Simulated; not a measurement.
## LiPd: pressure against volume scale

All results are calculated. Periodic Kohn-Sham DFT of a crystal at fixed atoms, scaled to volume_scale times the given cell; pressure positive in compression, energy less spherical unpolarised free atoms, largest_vzz the field gradient of largest size among the nuclei.

The cell before it is scaled or strained (space group P-6m2, No. 187):
```
CELL_PARAMETERS angstrom
2.76700 0.00000 0.00000
-1.38350 2.39630 0.00000
0.00000 0.00000 4.14900
ATOMIC_POSITIONS crystal
Li 0.66667 0.33333 0.00000
Pd 0.00000 0.00000 0.50000
```

Settings of every row: method frozen-core PAW; functional PBE; relativity scalar; k mesh 14x14x8; filling fermi-dirac; smearing width 0.05 eV; wave cutoff 420 eV; paw set soft_2.

Atom start moment: 0 on all atoms.

Limits: field gradient without spin-orbit coupling on heavy atoms; no gap: field gradients move with the k mesh.

```
row  volume scale  V (Å³/atom)  pressure (GPa)  largest V_zz (1e21 V/m^2)
  1          0.96       13.205           6.544                     10.695
  2          0.98        13.48           4.325                     10.243
  3             1       13.755               ?                          ?
  4          1.02        14.03           0.589                       9.43
  5          1.04       14.305           -0.98                      9.064
```

Question: what pressure should row 3 give?

Worked fit of pressure. Take u = (V_r/V)^(2/3) − 1 with V_r = 13.755 Å³ an atom, which is twice the finite (Eulerian) strain; such expansions in the strain, on which the Birch-Murnaghan equation of state is built, carry the rest volume and the bulk modulus. The shown rows have u = 0.02758, 0.01355, -0.01311, -0.0258. Least squares give pressure = 2.3493 + 140.135 × u + 432 × u² GPa; a straight line predicts inner rows, each left out in turn, worse (root mean square 0.18 against 0.0064 GPa). The rows lie off it by 0.001, -0.002, 0.003, -0.001. The pressure vanishes at u = -0.0177, or V = 14.13 Å³ an atom, and there the bulk modulus at fixed shape and fractions is B = −V dP/dV = (2/3)(1 + u) dP/du = 81.7 GPa. Letting shape and atoms relax would as a rule lower it, by much in layered, chain or molecular crystals. The withheld row has u = 0, so the fit gives 2.3493 + 140.135 × (0) + 432 × (0)² = 2.349 GPa.

The calculation gave 2.35 GPa. The fit lies 0.001 GPa (0.013 % of the column's range) below it, one unit of the last digit.

The other values of row 3: largest V_zz 9.827 1e21 V/m^2.

Time and hardware: 5 timed runs behind this (inputs of 2 atoms) needed 7.5 to 29 s of wall time each (median 11 s), on one thread of Arm Neoverse N1. Launch command: `dft run input.yaml --threads 1 --pin off --max-ram 2048MiB --backend cpu --events-out ev --progress --plain --runs-dir out`. The hosts were shared, and the program was a development build.
